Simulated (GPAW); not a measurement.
Fe3Ge:

```xyz
4
Lattice="0.0000 2.8756 2.8756 2.8756 0.0000 2.8756 2.8756 2.8756 0.0000" Properties=species:S:1:pos:R:3 pbc="T T T"
Ge    0.0000    0.0000    0.0000
Fe    4.3134    4.3134    4.3134
Fe    1.4378    1.4378    1.4378
Fe    2.8756    2.8756    2.8756
```

The cell comes from a database or a generator and needn't be the stable form of this composition.

* Program: GPAW 26.7.0
* Task: relaxation of cell and atoms
* Functional: PBEsol
* Dispersion: D3(BJ)+ATM
* Potentials or basis: PAW data sets generated in the run's folder for this functional
* Cutoff: 600 eV
* Basis: pw
* k mesh: 7 × 7 × 7
* Occupations: fermi-dirac, width 0.05 eV
* Spin: collinear spin, ferromagnetic start
* Starting moments: [0.0, 3.0, 3.0, 3.0] μB

At the start: pressure -13.0 GPa; volume 11.89 Å³/atom.

Where does the relaxation end?

Over 5 steps the energy falls by 38.9 meV/atom and the volume is 11.09 Å³/atom (-6.7 %); space group Fm-3m (No. 225, to 0.05 Å); moment 5.07 μB per cell.

Step by step:
```tsv
step	energy change (eV)	largest force (eV/Å)	pressure (GPa)	volume (Å³)
1	0.0000	0.0000	-12.95	47.56
2	-0.0410	0.0000	-12.09	47.07
3	0.0022	0.0000	18.15	41.53
4	-0.1547	0.0000	-1.44	44.60
5	-0.1556	0.0000	-0.11	44.35
```

Final structure:
```
Ge Fe
1.0
     0.00000    2.80944    2.80944
     2.80944    0.00000    2.80944
     2.80944    2.80944    0.00000
Ge Fe
1 3
Cartesian
  0.0000 0.0000 0.0000
  4.2142 4.2142 4.2142
  1.4047 1.4047 1.4047
  2.8094 2.8094 2.8094
```

Caveat: each step starts from the last one's moments, so a moment once lost doesn't come back; the real-space grid changes only in steps as the cell moves; pairwise dispersion overbinds metals, which lowers pressure and volume.

The GPAW run behind this (4 atoms in its input) took 5.6 min of wall time on one thread of Intel Xeon Platinum 8259CL (Skylake/Cascade Lake). The host was shared with other jobs, which can slow a run.
